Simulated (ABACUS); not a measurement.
# ScGa3 under changes of volume

One of the cells (17.167 Å³/atom); the others are scaled copies at fixed shape and fractional positions:

```
Ga Sc
1.0
     4.09500    0.00000    0.00000
     0.00000    4.09500    0.00000
     0.00000    0.00000    4.09500
Ga Sc
3 1
Direct
  0.50000 0.50000 0.00000
  0.50000 0.00000 0.50000
  0.00000 0.50000 0.50000
  0.00000 0.00000 0.00000
```

| Item | Value |
| --- | --- |
| Program | ABACUS 3.10.1 |
| Functional | PBE |
| Potentials or basis | PseudoDojo NC SR 0.4.1 PBE standard |
| Cutoff | 1102 eV |
| Density cutoff | 4408 eV |
| Basis | plane waves |
| k mesh | 7 × 7 × 7 |
| Occupations | fermi-dirac, width 0.05 eV |
| Spin | no spin polarisation |

| volume (Å³/atom) | energy over the lowest point (meV/atom) | pressure (GPa) |
| --- | --- | --- |
| 16.137 | ? | ? |
| 16.481 | 14.65 | 4.8 |
| 16.824 | 6.53 | 3.0 |
| 17.167 | 1.81 | 1.5 |
| 17.511 | 0.00 | 0.1 |
| 17.854 | 0.80 | -1.1 |
| 18.197 | 4.05 | -2.2 |

**Question.** What does the run at 16.137 Å³/atom give?

**Answer.** Energy over the lowest point 26.79 meV/atom; pressure 6.8 GPa.

Worked out: A Birch-Murnaghan fit of order 3 (a polynomial in V^(-2/3)) to the other rows has its minimum at 17.57 Å³/atom with B0 = V·E''(V) = 62 GPa and B' = 4.8. It gives 26.48 meV/atom at 16.137 Å³/atom, against the run's 26.79, and -dE/dV = 6.5 GPa, against 6.8.

Energies are extrapolated to zero smearing.

Caveats: there are fewer bands than atomic start orbitals, so a level may be missed at k points of high symmetry.

Run times: 7 timed runs behind this (PBE equation of state; inputs of 4 atoms) needed 12 to 16 s of wall time each (median 14 s), on 4 MPI ranks of Intel Xeon Platinum 8488C (Sapphire Rapids). Launch command: `OMP_NUM_THREADS=1 mpirun -np 4 abacus > log`. The hosts were shared, so the times are rough.
